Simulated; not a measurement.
## CoCl2: the effect of Hubbard term

Crystal: CoCl2.

```
CELL_PARAMETERS angstrom
3.54001 0.00000 0.00000
-1.77001 3.06574 0.00000
0.00000 0.00000 5.97251
ATOMIC_POSITIONS crystal
Co 0.00000 0.00000 0.00000
Cl 0.33333 0.66667 0.22174
Cl 0.66667 0.33333 0.77826
```

The cell comes from a database or a generator and needn't be the stable form of this composition.

Alike in all runs:

* Program: an electronic-structure code
* Task: projected density of states
* Functional: r2SCAN
* Potentials or basis: built-in PAW
* Cutoff: 500 eV (not typed: the program's choice for these potentials)
* k mesh: 9 × 9 × 5
* Occupations: fermi-dirac, width 0.05 eV
* Spin: collinear spin, ferromagnetic start
* Starting moments: [2.0, 0.0, 0.0] μB
* Hubbard projectors: ortho-atomic (the default)
* Double counting: fll (the default)

```csv
Hubbard term,gap on the mesh (eV),pressure (GPa),largest force (eV/Å)
none,1.54,0.1,0.01
Co d U = 1 eV,2.41,0.7,0.06
Co d U = 2 eV,?,?,?
Co d U = 3 eV,3.45,1.8,0.19
Co d U = 4 eV,3.92,2.3,0.25
Co d U = 5 eV,4.39,2.8,0.31
Co d U = 6 eV,4.83,3.2,0.37
Co d U = 8 eV,5.66,4.1,0.49
```

**Question.** What does the run with Hubbard term Co d U = 2 eV give?

**Answer.** gap on the mesh 2.95 eV; pressure 1.3 GPa; largest force 0.12 eV/Å.

Worked out: A parabola through the other rows of the gap on the mesh, of slope 0.576 eV per eV there, gives 2.87 eV, against the run's 2.95. A parabola through the other rows of the pressure, of slope 0.547 GPa per eV there, gives 1.3 GPa, against the run's 1.3. A straight line through the other rows of the largest force, of slope 0.0606 eV/Å per eV, gives 0.13 eV/Å, against the run's 0.12.

Caveats: the magnetic or orbital state may not be the lowest; odd divisions of the mesh miss points on the zone boundary, where band edges often lie, so the gap on the mesh can be too wide; a cell with one magnetic atom can't hold antiferromagnetic order, which such compounds often take; the PAW data sets come from PBE, with cores solved anew for the run's functional, which leaves a small shift of forces and pressure; the density of states is complete only up to the lowest level of the last band computed.

A k mesh can miss the band edges.

Run times: 8 timed runs behind this (inputs of 3 atoms) took 66 s to 1.9 min of wall time each (median 1.8 min), on 2 threads of Arm Neoverse V1. Launch command: `dft run input.yaml --threads 2 --pin off --max-ram 5632MiB --backend cpu --events-out ev --progress --plain --runs-dir out`. The hosts were shared, and the program was a development build.
